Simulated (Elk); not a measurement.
CuPt: equation of state with LDA

Crystal: CuPt.

```
CELL_PARAMETERS angstrom
1.36230 0.78652 4.24445
-1.36230 0.78652 4.24445
0.00000 -1.57305 4.24445
ATOMIC_POSITIONS crystal
Pt 0.50000 0.50000 0.50000
Cu 0.00000 0.00000 0.00000
```

The cell comes from a database or a generator and needn't be the stable form of this composition.

* Program: Elk 11.2.3 (patched build)
* Task: equation of state
* Functional: LDA
* Potentials or basis: APW+lo converged
* rgkmax: 10
* k mesh: 11 × 11 × 11
* Occupations: fermi-dirac, width 0.05 eV
* Spin: no spin polarisation
* Muffin-tin radii: Pt 2.41, Cu 2.07 bohr
* gmaxvr: 20
* lmaxapw: 10
* lmaxo: 10
* nrmtscf: 1.5
* nxlo: 2
* lorbcnd: yes
* nempty: 8
* epspot: 1e-06
* epsengy: 1e-05
* maxscl: 120
* tforce: yes

```json
{
 "Equilibrium volume": "13.07 Å³/atom",
 "Bulk modulus at fixed shape and positions": "248 GPa",
 "Pressure derivative of the bulk modulus": "5.2"
}
```

Energy against volume, from the lowest point:
```csv
volume (Å³/atom),energy (meV/atom)
12.825,3.62
13.098,0.00
13.371,5.15
13.644,17.93
13.916,37.40
14.189,62.91
14.462,93.48
```

All runs of the series together: 29 min on 2 threads of Intel(R) Xeon(R) Platinum 8259CL CPU @ 2.50GHz (Skylake/Cascade Lake), with other jobs on the host.

Caveat: the cell was scaled at fixed shape and fractional positions, which overstates the stiffness of a crystal with free parameters, most of all of layers and chains. The run has no spin-orbit coupling, so splittings on Pt are missing.
